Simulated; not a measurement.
# ZrGa3 (I4/mmm): reference runs, part 2 of 2

## (6) Single point, PBE, 16.86 Å³/atom (volume scaled by 0.98)

File input.yaml:

```yaml
crystal:
  lattice:
    - [-1.9721740951, 1.9721740951, 4.3352071711]
    - [1.9721740951, -1.9721740951, 4.3352071711]
    - [1.9721740951, 1.9721740951, -4.3352071711]
  atoms:
    - { symbol: Zr, position: [0.0, 0.0, 0.0] }
    - { symbol: Ga, position: [0.25, 0.75, 0.5] }
    - { symbol: Ga, position: [0.75, 0.25, 0.5] }
    - { symbol: Ga, position: [0.5, 0.5, 0.0] }
hamiltonian:
  xc: pbe
  pseudopotentials: { kind: paw }
kpoints:
  mp_grid: { grid: [9, 9, 9] }
scf:
  occupations: { method: fermi_dirac, width: 0.05 }
output:
  forces: true
  stress: true
  eigenvalues: true
```

Potentials or basis: built-in PAW.

On the command line:

```bash
$ dft run input.yaml --threads 2 --pin off --max-ram 5120MiB --backend cpu --events-out ev --progress --plain --runs-dir out
```

Output:

```text
Warning: RAYON_NUM_THREADS=2 ignored (pool sized by the plan → 2); use --threads N
Engine: dft, aarch64-unknown-linux-gnu
Pseudopotentials: kind: paw
Pseudopotential: Zr, paw, valence charge 12, recommended cutoff 420 eV (normal), Zr.paw
Pseudopotential: Ga, paw, valence charge 13, recommended cutoff 420 eV (normal), Ga.paw
Functional definition: PBE
  parameter kappa = 0.804
  parameter beta = 0.06672455060314922
  exchange = pbe_x(kappa = kappa, mu = beta*pi^2/3)
  correlation = pbe_c(beta = beta)
Crystal: 4 atoms, lattice volume = 67.447 Å³
Basis set: ecut = 420 eV, 1347 PW (Γ), exchange–correlation on 72×72×72 points (8 copies of the dense FFT grid, shifted against one another)
Bands: 31, of which v1, the nominal top of the filled ones, is band 26 counted from 1 (25 counted from 0)
Symmetry: 16 space group operations
Space group: I4/mmm (ITA 139), of the structure as read, at distance tolerance 4.1e-5 Å
k-points: 75 of 729
Non-local potential: Zr, projectors of the file, l = 0: 3, l = 1: 2, l = 2: 2, l = 3: 2
Non-local potential: Ga, projectors of the file, l = 0: 2, l = 1: 2, l = 2: 3, l = 3: 1
PAW form: soft (Blöchl's): semilocal exchange-correlation on the pseudo side does not see the compensation charge
PAW one-centre angular grid: Zr, 590 points (default); XC on 64 Gauss nodes
PAW one-centre angular grid: Ga, 590 points (default); XC on 64 Gauss nodes
Initial density: superposition of atomic densities (neutral atoms: chi_scale 0, normalization atom), corrected by the library's trained network
Initial wavefunctions: pseudopotential atomic-orbital guess
Functional: x = pbe(κ = 0.804, μ = 0.2195149727645171), c = pbe(β = 0.06672455060314922)
SCF iter   1: F=—  HF=-15534.701817 eV  |F-HF|=—  |Δ(HF+E_count)|=         —  Δρ=2.30e-3  dr2=3.86e-3  ethr=1.77e-3  ⟨swp⟩=5.8  Hψ=9809  notcnv=0
preconditioner: auto → Kerker (q_TF=auto, 2.604 Å⁻¹)  [metal: Δε(μ)=0.061 eV  Ē_g=16.089 eV  σ=0.050 eV  W_gap=0.29  n_scr=14 (ndim 8)  ℏωp=31.7 eV  f_vac=0.000  D(μ)=0.90/eV (n_scr^D=2)]
SCF iter   2: F=—  HF=-15534.701609 eV  |F-HF|=—  |Δ(HF+E_count)|=   2.08e-4  Δρ=1.46e-3  dr2=1.73e-3  ethr=7.58e-6  ⟨swp⟩=1.6  Hψ=3186  notcnv=0
SCF iter   3: F=—  HF=-15534.701368 eV  |F-HF|=—  |Δ(HF+E_count)|=   2.41e-4  Δρ=3.29e-4  dr2=1.04e-4  ethr=3.39e-6  ⟨swp⟩=2.0  Hψ=2750  notcnv=0
SCF iter   4: F=—  HF=-15534.701337 eV  |F-HF|=—  |Δ(HF+E_count)|=   3.16e-5  Δρ=1.81e-4  dr2=1.92e-5  ethr=2.03e-7  ⟨swp⟩=2.0  Hψ=3901  notcnv=0
SCF iter   5: F=—  HF=-15534.701324 eV  |F-HF|=—  |Δ(HF+E_count)|=   1.29e-5  Δρ=5.82e-5  dr2=1.49e-6  ethr=3.77e-8  ⟨swp⟩=2.0  Hψ=3876  notcnv=0
SCF iter   6: F=-15534.701324 eV  HF=-15534.701324 eV  |F-HF|=1.82e-8  |Δ(HF+E_count)|=   4.38e-7  Δρ=1.28e-5  dr2=9.03e-8  ethr=1.96e-10  ⟨swp⟩=4.9  Hψ=10147  notcnv=0
SCF 1 converged in 6 iterations: F = -15534.701324 eV  dr2 = 9.03e-8
SCF converged after 6 iterations
Free energy (F): -15534.701324 eV
Harris-Foulkes:  -15534.701324 eV  (|F-HF|=1.82e-8)
Internal energy: -15534.692853 eV  (E = F + TS)
E sigma→0 (E₀):  -15534.697089 eV
Entropy (-TS):   -0.008471 eV (-2.118 meV/atom)
Fermi energy:    13.186526 eV
--- Per-component energies (eV) ---
  E_band       = -69.525987
  E_kinetic    = 684.800574
  E_local      = -5582.491674  (includes V_loc(G=0)·N_el)
  E_nonlocal   = 1349.077648
  E_hartree    = 2576.641896
  E_xc         = -372.953440
  E_vxc        = -370.181951  (∫ρ·V_xc dr)
  E_paw        = -8914.743791  (= ΣΔE_a)
  E_vpaw       = -1304.005714  (= ΣTr[D̂ρ^β])
  E_aug_tail   = -0.000325  (compensation charges beyond the density's cutoff)
  E_ewald      = -5275.023741
  E_smearing   = -0.008471  (= −TS)
  E_closure    = -0.000000  (closes the sum)
  Σ components = -15534.701324   (vs F -15534.701324, Δ=0.00e0)
--- Forces (eV/Å), atoms counted from 1 ---
  atom   1  Zr     0.00000000     0.00000000     0.00000000
  atom   2  Ga     0.00000000    -0.00000000     0.00000000
  atom   3  Ga     0.00000000     0.00000000     0.00000000
  atom   4  Ga     0.00000000     0.00000000     0.00000000
  max |Σ_I F_I| component: 1.04e-17 eV/Å
--- Stress (GPa, compression-positive) ---
        1.347187       0.000000       0.000000
        0.000000       1.347187      -0.000000
       -0.000000      -0.000000      10.877062
  P = ⅓ Tr σ = 4.5238 GPa (45.238 kbar)
--- Band table (eV; the first three rows and the last of 75) ---
  k-point 0: bands = ["-35.3106", "-13.4275", "-13.4275", "-13.3744", "-1.6038", "-1.5148", "-1.4810", "-1.4263", "-1.4263", "-1.3829", "-1.3828", "-1.3614", "-1.3614", "-1.3207", "-1.1805", "-1.1767", "-1.1767", "-1.1538", "-1.0280", "2.3902", "9.2725", "10.7890", "11.5203", "11.5769", "11.5769", "12.7518", "14.8993", "15.2390", "15.2390", "17.2665", "17.9220"]
  k-point 1: bands = ["-35.3096", "-13.4405", "-13.4364", "-13.3731", "-1.5779", "-1.4971", "-1.4685", "-1.4289", "-1.4166", "-1.3890", "-1.3855", "-1.3602", "-1.3279", "-1.3099", "-1.1969", "-1.1952", "-1.1743", "-1.1679", "-1.0598", "2.6565", "9.4525", "10.2631", "10.3032", "11.3272", "12.1310", "13.0282", "14.4381", "15.6626", "16.1645", "16.4767", "17.9736"]
  k-point 2: bands = ["-35.3073", "-13.4689", "-13.4586", "-13.3697", "-1.5351", "-1.4578", "-1.4520", "-1.4374", "-1.3940", "-1.3810", "-1.3789", "-1.3388", "-1.2890", "-1.2687", "-1.2503", "-1.2409", "-1.2029", "-1.1958", "-1.0996", "3.4292", "8.9530", "9.5905", "9.8165", "11.0162", "11.5807", "12.5238", "16.1356", "16.3186", "16.3372", "16.4779", "16.6759"]
  k-point 74: bands = ["-35.3098", "-13.4392", "-13.4276", "-13.3897", "-1.5701", "-1.5644", "-1.5498", "-1.5473", "-1.4554", "-1.4034", "-1.3923", "-1.3356", "-1.2240", "-1.2199", "-1.2035", "-1.1913", "-1.1593", "-1.1244", "-1.0474", "4.2753", "5.1162", "9.7068", "12.0228", "12.0321", "13.7738", "14.2251", "14.4836", "14.9178", "16.4815", "18.0881", "18.2605"]
```

Run time: 3.7 s. Hardware: 2 threads of Arm Neoverse V2, shared host; peak memory 0.43 GiB.

Results:

| Item | Value |
| --- | --- |
| Free energy | -15534.7013 eV |
| Pressure | 4.5 GPa |
| Band gap on the k mesh | none (metal or under the smearing width) |

## (7) Single point, PBE, 17.21 Å³/atom

Changes to input.yaml since step 6:

```diff
@@ -2,5 +2,5 @@
   lattice:
-    - [-1.9721740951, 1.9721740951, 4.3352071711]
-    - [1.9721740951, -1.9721740951, 4.3352071711]
-    - [1.9721740951, 1.9721740951, -4.3352071711]
+    - [-1.9855, 1.9855, 4.3645]
+    - [1.9855, -1.9855, 4.3645]
+    - [1.9855, 1.9855, -4.3645]
   atoms:
```

On the command line:

```bash
$ dft run input.yaml --threads 2 --pin off --max-ram 5120MiB --backend cpu --events-out ev --progress --plain --runs-dir out
```

It took 3.9 s on 2 threads of Arm Neoverse V2, shared host; peak memory 0.43 GiB.

The run converged. Its results:

```
Free energy            : -15534.7303 eV
Pressure               : 2.3 GPa
Band gap on the k mesh : none (metal or under the smearing width)
```

## (8) Single point, PBE, 17.55 Å³/atom (volume scaled by 1.02)

Changes to input.yaml since step 7:

```diff
@@ -2,5 +2,5 @@
   lattice:
-    - [-1.9855, 1.9855, 4.3645]
-    - [1.9855, -1.9855, 4.3645]
-    - [1.9855, 1.9855, -4.3645]
+    - [-1.9986493898, 1.9986493898, 4.3934048159]
+    - [1.9986493898, -1.9986493898, 4.3934048159]
+    - [1.9986493898, 1.9986493898, -4.3934048159]
   atoms:
```

On the command line:

```bash
$ dft run input.yaml --threads 2 --pin off --max-ram 5120MiB --backend cpu --events-out ev --progress --plain --runs-dir out
```

Run time: 4.2 s. Hardware: 2 threads of Arm Neoverse V2, shared host; peak memory 0.44 GiB.

The run converged. Its results:

- Free energy: -15534.7407 eV
- Pressure: 0.2 GPa
- Band gap on the k mesh: none (metal or under the smearing width)

## (9) Single point, PBE, 17.89 Å³/atom (volume scaled by 1.04)

Changes to input.yaml since step 8:

```diff
@@ -2,5 +2,5 @@
   lattice:
-    - [-1.9986493898, 1.9986493898, 4.3934048159]
-    - [1.9986493898, -1.9986493898, 4.3934048159]
-    - [1.9986493898, 1.9986493898, -4.3934048159]
+    - [-2.0116279963, 2.0116279963, 4.421934218]
+    - [2.0116279963, -2.0116279963, 4.421934218]
+    - [2.0116279963, 2.0116279963, -4.421934218]
   atoms:
```

Potentials or basis: built-in PAW.

On the command line:

```bash
$ dft run input.yaml --threads 2 --pin off --max-ram 5120MiB --backend cpu --events-out ev --progress --plain --runs-dir out
```

Wall time 4.2 s (2 threads of Arm Neoverse V2, shared host); peak memory 0.44 GiB.

The run converged. Its results:

```
Free energy            : -15534.7346 eV
Pressure               : -1.6 GPa
Band gap on the k mesh : none (metal or under the smearing width)
```

## (10) Single point, PBE, 18.24 Å³/atom (volume scaled by 1.06)

Changes to input.yaml since step 9:

```diff
@@ -2,5 +2,5 @@
   lattice:
-    - [-2.0116279963, 2.0116279963, 4.421934218]
-    - [2.0116279963, -2.0116279963, 4.421934218]
-    - [2.0116279963, 2.0116279963, -4.421934218]
+    - [-2.0244412589, 2.0244412589, 4.4501001635]
+    - [2.0244412589, -2.0244412589, 4.4501001635]
+    - [2.0244412589, 2.0244412589, -4.4501001635]
   atoms:
```

On the command line:

```bash
$ dft run input.yaml --threads 2 --pin off --max-ram 5120MiB --backend cpu --events-out ev --progress --plain --runs-dir out
```

It took 4.2 s on 2 threads of Arm Neoverse V2, shared host; peak memory 0.44 GiB.

The run converged. Its results:

| Quantity | Value |
| --- | --- |
| Free energy | -15534.7135 eV |
| Pressure | -3.3 GPa |
| Band gap on the k mesh | none (metal or under the smearing width) |

## (11) Equation of state, PBE

No new run: the results of the series are fitted here.

What came out:

* Equilibrium volume: 17.59 Å³/atom
* Bulk modulus at fixed shape and positions: 98 GPa
* Pressure derivative of the bulk modulus: 4.5

Energy against volume, from the lowest point:
```
volume (Å³/atom)  energy (meV/atom)
          16.173              40.39
          16.518              22.24
          16.862               9.85
          17.206               2.62
          17.550               0.00
          17.894               1.54
          18.238               6.81
```

Caveat: the cell was scaled at fixed shape and fractional positions, which overstates the stiffness of a crystal with free parameters, most of all of layers and chains.

## (12) The runs side by side

```tsv
task	cell	gap on the mesh (eV)	pressure (GPa)
single point	as given	none	2.3
single point	atoms moved at random, drawn with an rms of 0.05 Å	none	2.4
equation of state	as given	-	-
```

Alike in all rows: level PBE; potentials or basis built-in PAW; no spin polarisation; k mesh 9 × 9 × 9; cutoff (eV) 420; smearing fermi-dirac 0.05 eV.

Caveats: the cell was scaled at fixed shape and fractional positions, which overstates the stiffness of a crystal with free parameters, most of all of layers and chains (some runs).

Absolute energies hang on the potentials; compare differences alone.
